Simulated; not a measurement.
The system is BaC2.

```
Ba C
1.0
     2.61882    1.51197    2.48595
    -2.61882    1.51197    2.48595
     0.00000   -3.02395    2.48595
Ba C
1 2
Direct
  0.00000 0.00000 0.00000
  0.41506 0.41506 0.41506
  0.58494 0.58494 0.58494
```

The cell comes from a database or a generator and needn't be the stable form of this composition.

Base run:

* Program: an electronic-structure code
* Functional: HSE06 form with a typed share of exact exchange
* Potentials or basis: built-in PAW
* Cutoff: 420 eV
* Density cutoff: 1680 eV
* k mesh: 4 × 4 × 4
* Occupations: fermi-dirac, width 0.05 eV
* Spin: no spin polarisation

Its results: band gap on the k mesh 2.68 eV, indirect (least direct gap 3.25 eV); largest force 0.925 eV/Å.

The run is repeated on the same cell with these changes: screening (1/å) from 0.2 to 0.1. What comes out?

Band gap on the k mesh 3.01 eV, indirect (least direct gap 3.57 eV); largest force 0.948 eV/Å.

Caveats: spin-orbit coupling is left out, which moves the levels of the heavy elements; the PAW data sets come from PBE, with cores solved anew for the run's functional, which leaves a small shift of forces and pressure.

A k mesh can miss the band edges.

Not every run made on this cell is shown here.

Of two timed runs behind this (inputs of 3 atoms), the shorter needed 24 s of wall time and the longer 25 s, on 2 threads of Intel Xeon at 2.7 GHz. Launch command: `dft run input.yaml --threads 2 --pin off --max-ram 5632MiB --backend cpu --events-out ev --progress --plain --runs-dir out`. The hosts were shared, and the program was a development build.
